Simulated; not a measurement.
Cd2TeSe:

```
CELL_PARAMETERS angstrom
4.49985 0.00000 0.00000
0.00000 4.49985 0.00000
0.00000 0.00000 6.32643
ATOMIC_POSITIONS crystal
Te 0.00000 0.00000 0.50000
Cd 0.00000 0.50000 0.23232
Cd 0.50000 0.00000 0.76768
Se 0.50000 0.50000 0.00000
```

The cell comes from a database or a generator and needn't be the stable form of this composition.

Base run:

* Program: an electronic-structure code
* Functional: PBE
* Potentials or basis: all-electron LAPW, scalar-relativistic
* Cutoff: 239 eV (chosen from the basis error)
* Basis error allowed: 0.002 eV/atom
* k mesh: 6 × 6 × 4
* Occupations: fermi-dirac, width 0.05 eV
* Spin: no spin polarisation

Its results: band gap on the k mesh 0.46 eV, direct; pressure 1.1 GPa; largest force 0.012 eV/Å.

Task: The run is repeated on the same cell with these changes: functional from PBE to LDA. What comes out?

Result: Band gap on the k mesh 0.20 eV, direct; pressure -3.0 GPa; largest force 0.032 eV/Å.

LDA binds more tightly than PBE, so the same cell stands under less pressure.

Caveats: spin-orbit coupling is left out, which moves the levels of the heavy elements.

Wall times with 4 atoms in the input: LDA band structure, 72 s; PBE band structure, 73 s. They ran on 2 threads of Arm Neoverse V1. This isn't a like-for-like benchmark. The hosts were shared, so the times are rough. The program was a development build.
